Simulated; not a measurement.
Run this with the program's Python interface and show what comes out.

`bi2te2s.py`:
```python
# -*- coding: utf-8 -*-
"""Convergence of Bi2Te2S with the plane-wave cutoff."""

from dataclasses import dataclass
import warnings

import dft as az
from tabulate import tabulate


@dataclass(frozen=True)
class Settings:
    functional: str = "PBEsol"
    kgrid: tuple[int, ...] = (6, 6, 6)
    occupations: str = "Fixed"


opts = Settings()


def main():
    warnings.simplefilter("ignore", az.DeckWarning)

    xtal = (
        az.Lattice.of((2.16272, 1.24864, 10.02359), (-2.16272, 1.24864, 10.02359), (0.0, -2.49729, 10.02359))
        .atom("Bi", (0.608, 0.608, 0.608))
        .atom("Bi", (0.392, 0.392, 0.392))
        .atom("Te", (0.212, 0.212, 0.212))
        .atom("Te", (0.788, 0.788, 0.788))
        .atom("S", (0.0, 0.0, 0.0))
    )

    job = (
        xtal.calculation()
        .functional(opts.functional)
        .kpoints(*opts.kgrid)  # sampling of the Brillouin zone
        .occupations(opts.occupations)  # no smearing
    )

    rows = []
    for value in [250, 325, 400, 475]:
        r = job.basis(value).run(threads=1, pin="off").report
        rows.append((value, r["free_energy_ev"] / len(r["lattice"]["sites"]), r["n_iterations"], r["n_pw"]))

    print(tabulate(rows, headers=["cutoff (eV)", "F/atom (eV)", "iterations", "plane waves"], floatfmt=".4f", tablefmt="github"))

    # the last row is the reference
    for row in rows[:-1]:
        shift = 1000 * (row[1] - rows[-1][1])
        print(f"{row[0]}: {shift:+.2f} meV/atom" + ("  (within 5 meV)" if abs(shift) < 5 else ""))


if __name__ == "__main__":
    main()
```

```console
$ python bi2te2s.py
|   cutoff (eV) |   F/atom (eV) |   iterations |   plane waves |
|---------------|---------------|--------------|---------------|
|           250 |    -7833.8971 |            8 |          1501 |
|           325 |    -7834.6256 |            7 |          2159 |
|           400 |    -7834.6381 |            7 |          2937 |
|           475 |    -7834.6391 |            7 |          3851 |
250: +742.00 meV/atom
325: +13.52 meV/atom
400: +1.03 meV/atom  (within 5 meV)
```

From 400 eV on it stays within 5 meV an atom of the value at 475 eV; the first row (250 eV) is off by 742.0 meV and the last but one by 1.03 meV. The energy falls steadily, as expected when plane waves are added. The last run costs about 2.3 times the first.

Reading the output:
- Spin-orbit coupling, which matters for elements this heavy, is left out.
- The starting cell is as deposited in a crystallographic database; the results hold for this polymorph, which needn't be the stable one.
- Shifts are counted from the last row, which is itself no proven limit.
- The script silences the warnings on its input, which a real study should read.
- Run time: 14 s on 1 thread of Intel(R) Xeon(R) 6975P-C (Granite Rapids), on a shared host, peak memory 0.59 GiB.
